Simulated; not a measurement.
**MgO2 under changes of volume**

One of the cells (10.390 Å³/atom); the others are scaled copies at fixed shape and fractional positions:

```
CELL_PARAMETERS angstrom
1.60476 0.92651 3.49398
-1.60476 0.92651 3.49398
0.00000 -1.85302 3.49398
ATOMIC_POSITIONS crystal
Mg 0.00000 0.00000 0.00000
O 0.57121 0.57121 0.57121
O 0.42879 0.42879 0.42879
```

The cell comes from a database or a generator and needn't be the stable form of this composition.

```yaml
Program: an electronic-structure code
Functional: LDA
Potentials_or_basis: all-electron LAPW, scalar-relativistic
Cutoff: 553 eV (chosen from the basis error)
Basis_error_allowed: 0.002 eV/atom
k_mesh: 10 × 10 × 10
Occupations: fermi-dirac, width 0.05 eV
Spin: no spin polarisation
```

| volume (Å³/atom) | energy over the lowest point (meV/atom) | pressure (GPa) | gap on the mesh (eV) | largest force (eV/Å) |
| --- | --- | --- | --- | --- |
| 9.766 | 0.00 | -2.0 | 2.58 | 0.123 |
| 9.974 | 4.53 | -4.9 | 2.44 | 0.228 |
| 10.182 | 12.68 | -7.6 | 2.31 | 0.326 |
| 10.390 | 24.05 | -9.9 | 2.19 | 0.416 |
| 10.598 | 38.29 | -12.0 | 2.07 | 0.501 |
| 10.805 | ? | ? | ? | ? |
| 11.013 | 74.24 | -15.6 | 1.85 | 0.654 |

What does the run at 10.805 Å³/atom give?

Energy over the lowest point 55.11 meV/atom; pressure -13.9 GPa; gap on the mesh 1.96 eV; largest force 0.580 eV/Å.

Worked out: A Birch-Murnaghan fit of order 3 (a polynomial in V^(-2/3)) to the other rows has its minimum at 9.64 Å³/atom, just outside them, with B0 = V·E''(V) = 153 GPa and B' = 4.1 at fixed shape and positions, which overstates the stiffness. It gives 55.07 meV/atom at 10.805 Å³/atom, against the run's 55.11, and -dE/dV = -13.9 GPa, against -13.9. A straight line through the other rows of the gap, of slope -6.06 eV per unit of ln V (its deformation potential), gives 1.96 eV, against the run's 1.96.

Energies are extrapolated to zero smearing.

A mesh can miss the band edges.

Cost: 7 timed runs behind this (LDA single point; inputs of 3 atoms) took 19 to 20 s of wall time each (median 19 s), on 2 threads of Arm Neoverse V1. Launch command: `dft run input.yaml --threads 2 --pin off --max-ram 6144MiB --backend cpu --events-out ev --progress --plain --runs-dir out`. The hosts were shared, so the times are rough. The program was a development build.
